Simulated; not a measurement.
**How far is PAW off for TaAl3?**

```
Ta Al
1.0
    -1.92060    1.92060    4.27010
     1.92060   -1.92060    4.27010
     1.92060    1.92060   -4.27010
Ta Al
1 3
Cartesian
  0.0000 0.0000 4.2701
  0.0000 0.0000 0.0000
  0.0000 1.9206 2.1351
  1.9206 0.0000 2.1351
```

Atoms are numbered in the order listed.

The structure is an experimental refinement, used without relaxation.

Spin–orbit coupling is left out, though it moves levels of the heavy atoms by tenths of an eV or more.

Methods: DFT, PBE, PAW with the program's default frozen-core files, scalar-relativistic; DFT, PBE, all-electron LAPW, scalar-relativistic.

For PAW: a Γ-centred 9×9×12 k mesh, Fermi–Dirac smearing of 0.05 eV, cutoff 420 eV, no spin polarisation; this mesh doesn't keep the crystal's whole symmetry, which leaves small spurious terms. LAPW targets a basis error of 1 meV/atom. The runs share mesh, smearing and spin set-up. Plane-wave (PAW) pressures include the program's estimate of the Pulay term.

Stress and pressure are positive in compression.

Levels count from the Fermi level.

| quantity | PAW | LAPW |
| --- | --- | --- |
| pressure (GPa) | ? | ? |
| stress xx (GPa) | ? | 1.67 |
| stress zz (GPa) | 1.42 | 1.33 |
| highest filled level at Γ (eV) | -2.243 | -2.246 |
| lowest empty level at Γ (eV) | 0.152 | 0.156 |
| highest filled level at N (eV) | -0.327 | -0.329 |
| lowest empty level at N (eV) | 1.595 | 1.599 |

**Question.** Fill in "PAW" for the row "pressure (GPa)".

**Answer.** 1.65.

**Question.** Give the missing entry: row "stress xx (GPa)", column "PAW".

**Answer.** 1.77.

**Question.** Fill in "LAPW" for the row "pressure (GPa)".

**Answer.** 1.55.

Of two timed runs behind this (inputs of 4 atoms), the shorter needed 75 s of wall time and the longer 3.1 min, on one thread (processor not recorded). The program was a development build.
